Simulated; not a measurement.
## Work and stress of cleavage in SnAu

Computed with an electronic-structure code, DFT r2SCAN, scalar-relativistic, plane waves, PAW. Cutoff 500 eV, Γ-centred 12×12×5 k-points, Gaussian smearing of 0.15 eV. Spin–orbit coupling is left out, which can shift energies with elements as heavy as these. No spin polarisation. Energies are free energies at this smearing, counted from the undisturbed cell; pressure is positive in compression.

Zero of the scan (relaxed at this level; it needn't be the usual structure):

```
Sn Au
1.0
    -2.17766   -3.77181    0.00000
     2.17766   -3.77181    0.00000
     0.00000    0.00000   11.21403
Sn Au
4 4
Direct
  0.66667 0.66667 0.06250
  0.66667 0.66667 0.56250
  0.33333 0.33333 0.31250
  0.33333 0.33333 0.81250
  0.00000 0.00000 0.93750
  0.00000 0.00000 0.43750
  0.00000 0.00000 0.18750
  0.00000 0.00000 0.68750
```

The cut lies on the cell's a–b face, a (0 0 1) plane (indices in the standard cell, whose axes needn't be the Cartesian ones shown) of area 16.43 Å², between layers 1.40 Å apart. Vector c is lengthened by d along the normal with the atoms' Cartesian places fixed: one unrelaxed cut a cell. The traction is positive where the two halves pull on each other.

```csv
d (Å),energy (J/m²),traction (GPa)
0.00,0.00,0.0
0.50,0.39,11.6
1.00,0.96,10.2
2.00,1.65,4.2
3.00,1.91,1.4
6.00,2.01,0.0
```

**Question.** What are the work of separation and the cleavage stress, and do they fit the universal binding curve?

**Answer.** The energy levels off near W ≈ 2.01 J/m² (the traction is down to 0.0 GPa), the energy of the two unrelaxed faces, 1.00 J/m² each on average. The largest sampled traction is 11.6 GPa at d = 0.50 Å, and a parabola through it and its two neighbours peaks at σ_max ≈ 12.6 GPa, d ≈ 0.69 Å. The curve E = W[1 − (1 + d/ℓ)exp(−d/ℓ)] peaks in traction at d = ℓ with σ_max = W/(eℓ); with 1 J/m² per Å = 10 GPa this W and σ_max give ℓ = 0.59 Å. A parabola through that curve at the same three d peaks at 0.69 Å, against 0.69 Å here, a fair fit. Real crystals break at far lower stress, because cracks concentrate it, and on the plane of lowest W, which needn't be this one.

The cut is rigid; relaxing the faces lowers these energies and usually the stresses.

In a metal these slopes depend on the k mesh and the smearing.

Cost: 6 runs of about 11 core-minutes in all, on Intel Xeon 6975P-C (Granite Rapids) (shared hosts).